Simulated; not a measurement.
**RbMgF₃: two-dimensional strain map**

Theory: DFT PBE, scalar-relativistic, plane waves, PAW. Settings: plane waves to 420 eV, k-mesh 6×6×6 (Γ-centred), Gaussian smearing 0.05 eV. No spin polarisation. Energies are free energies at this smearing, counted from the undisturbed cell; pressure is positive in compression.

Zero of the scan (as given, not relaxed at this level; it stands at 3.9 GPa, and it needn't be the usual structure):

```
CELL_PARAMETERS angstrom
4.05693 0.00000 0.00000
0.00000 4.05693 0.00000
0.00000 0.00000 4.05693
ATOMIC_POSITIONS crystal
Rb 0.00000 0.00000 0.00000
Mg 0.50000 0.50000 0.50000
F 0.00000 0.50000 0.50000
F 0.50000 0.00000 0.50000
F 0.50000 0.50000 0.00000
```

The cell is strained by p along both x and y and by q along z, fractional coordinates fixed. Points are written (p, q).

Energy above the undisturbed cell in meV/atom (a dash: not computed):

```csv
p \ q,-0.030,-0.015,0.000,0.015,0.030
-0.030,?,45.6,35.4,27.9,22.9
-0.015,33.2,21.8,13.6,8.1,4.9
0.000,15.6,6.3,0.0,?,-5.1
0.015,5.4,?,-6.4,-8.3,-8.1
0.030,1.5,-4.1,-6.8,-7.1,?
```

Fill in the withheld energies.

(-0.030, -0.030): 59.2; (0.000, 0.015): -3.6; (0.015, -0.015): -2.0; (0.030, 0.030): -5.3.

Symmetry holds off the tilts and polar distortions that many cubic perovskites undergo.

Timing: 25 of the runs behind this (PBE single point; inputs of 5 atoms) took 1.7 to 3.4 s of wall time each (median 3.3 s), on one thread (processor not recorded). The program was a development build.
